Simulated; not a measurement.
The system is CuO.

```
CELL_PARAMETERS angstrom
2.87950 0.00000 0.00000
0.03907 2.87928 0.00000
0.01750 0.01724 5.17634
ATOMIC_POSITIONS crystal
Cu 0.00000 0.50000 0.00000
Cu 0.50000 0.00000 0.50000
O 0.99842 0.00167 0.74989
O 0.00158 0.99833 0.25011
```

The cell comes from a database or a generator and needn't be the stable form of this composition.

Base run:

- Program: an electronic-structure code
- Functional: PBEsol
- Potentials or basis: all-electron LAPW, non-relativistic
- Cutoff: 413 eV (chosen from the basis error)
- Basis error allowed: 0.002 eV/atom
- k mesh: 9 × 9 × 5
- Occupations: fermi-dirac, width 0.05 eV
- Spin: no spin polarisation

Its results: pressure 0.3 GPa; largest force 0.011 eV/Å.

Q: The run is repeated on the same cell with these changes: potentials or basis from all-electron LAPW, non-relativistic to all-electron PAW datasets made for the crystal. What comes out?

A: Pressure -2.0 GPa; largest force 0.013 eV/Å.

Caveats: the run has no spin polarisation.

The runs don't all hold the same shells in valence.

Of two timed runs behind this (PBEsol band structure; inputs of 4 atoms), the shorter took 36 s of wall time and the longer 73 s, on 2 threads of Arm Neoverse V2. The hosts were shared with other jobs. The program was a development build.
